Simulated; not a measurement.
Crystal: GdSi2Ru2.

```
Gd Ru Si
1.0
    -2.08809    2.08809    4.80359
     2.08809   -2.08809    4.80359
     2.08809    2.08809   -4.80359
Gd Ru Si
1 2 2
Direct
  0.00000 0.00000 0.00000
  0.75000 0.25000 0.50000
  0.25000 0.75000 0.50000
  0.63350 0.63350 0.00000
  0.36650 0.36650 0.00000
```

The cell is a database's computed one.

Base run:

- Program: an electronic-structure code
- Functional: PBEsol
- Potentials or basis: built-in PAW
- Cutoff: 420 eV
- Density cutoff: 1680 eV
- k mesh: 9 × 9 × 9
- Occupations: fermi-dirac, width 0.05 eV
- Spin: collinear spin, ferromagnetic start
- Starting moments: [7.0, 1.0, 1.0, 0.0, 0.0] μB

Its results: band gap on the k mesh none (metal or under the smearing width); pressure -3.1 GPa; net moment 7.09 μB per cell; site moments Gd +6.99; Ru -0.01; Si -0.00 μB; largest force 0.034 eV/Å.

Problem. The run is repeated on the same cell with these changes: functional from PBEsol to LDA. What comes out?

Solution. Band gap on the k mesh none (metal or under the smearing width); pressure -6.7 GPa; net moment 7.07 μB per cell; site moments Gd +6.97; Ru -0.00; Si -0.00 μB; largest force 0.140 eV/Å.

LDA binds more tightly than PBEsol, so the same cell stands under less pressure.

Caveats: spin-orbit coupling is left out, which moves the levels of the heavy elements; without U or exact exchange the f levels are misplaced, which can close gaps and shift moments and volumes; the PAW data sets come from PBE, with cores solved anew for the run's functional, which leaves a small shift of forces and pressure; the density of states is complete only up to the lowest level of the last band computed (some runs).

Not every run made on this cell is shown here.

Of two timed runs behind this (inputs of 5 atoms), the shorter needed 50 s of wall time and the longer 3.7 min, on 1 to 2 threads of AMD EPYC 7R43 (Zen 3) or Intel Xeon at 2.3 GHz. Of these: PBEsol single point, 50 s on 2 threads. Launch command of the longer: `dft run input.yaml --threads 1 --pin off --max-ram 3584MiB --backend cpu --events-out ev --progress --plain --runs-dir out`. The hosts were shared with other jobs. The program was a development build.
